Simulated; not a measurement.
Level of theory: DFT, PBE, scalar-relativistic, no spin polarisation; plane waves to 420 eV with PAW datasets, 6×6×6 k-mesh, Gaussian smearing of 0.05 eV. The datasets are the program's generated set soft_2.

A compound XAu2 has these computed properties.

```json
{
 "Space group": "Fd-3m (No. 227)",
 "Conventional cell": "a = 8.084 Å, b = 8.084 Å, c = 8.084 Å, α = 90.00°, β = 90.00°, γ = 90.00°",
 "Volume": "22.01 Å³/atom",
 "Band gap": "zero (metallic)",
 "Density of states at the Fermi level": "0.18 states/(eV·atom)",
 "Bader charges": "X 0.58; Au -0.29 e",
 "Formation energy from the elements (0 K, uncorrected)": "-0.05 eV/atom",
 "Bulk modulus (Birch–Murnaghan)": "102 GPa",
 "Pressure derivative B0′": "5.5"
}
```

Sites: X on 8a, Au on 16d.

Problem. Which element is X?
A. At
B. Bi
C. Tl
D. Pb

Solution. B. X is Bi, so the compound is BiAu2.

The chain of runs began from a cell as deposited in COD, expanded in volume.

Spin–orbit coupling, which matters for such heavy elements, is left out.

Run times: 8 of the runs behind this (PBE single point; inputs of 6 atoms) took 1.5 to 19 s of wall time each (median 1.7 s), on 4 threads of Arm Neoverse V2. The hosts were shared, and the program was a development build.
